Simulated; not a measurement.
RbB6H6: field gradients at two levels of theory

Cell: a Materials Project structure (computed, not necessarily an observed phase), its atoms then relaxed with PBE in this cell.

Space group Fm-3 (No. 202); a = 10.8797 Å.

```csv
site,Wyckoff,site symmetry,x,y,z
Rb,8c,23.,0.2500,0.7500,0.2500
B,48h,m..,0.4185,0.5000,0.8677
H,48h,m..,0.6385,0.5000,0.7729
```

One atom of each set is listed; the run and its k-mesh use a cell of 26 atoms with edges of 7.69, 7.69, 7.69 Å.

First run. Computed with an electronic-structure code: DFT, PBE, plane waves and PAW, scalar-relativistic, 420 eV cutoff, Γ-centred 5×5×5 k-points, Fermi–Dirac smearing 0.05 eV.

| site | V_zz (10²¹ V/m²) | η |
| --- | --- | --- |
| B | -0.71 | 0.07 |
| H | 1.92 | 0.05 |

Second run. The same atoms and settings, except that spin–orbit coupling is included (fully relativistic PAW files).

Question: What does the second run give?

Answer: 

```csv
site,V_zz,η,change of V_zz
B,-0.71,0.07,0.00
H,1.92,0.05,0.00
```

No V_zz moves by more than 0.01. Sites without a gradient aren't listed.

Cost: of two timed runs behind this (inputs of 26 atoms), the shorter needed 29 s of wall time and the longer 2.8 min, on one thread of Arm Neoverse V2. The hosts were shared with other jobs. The program was a development build.
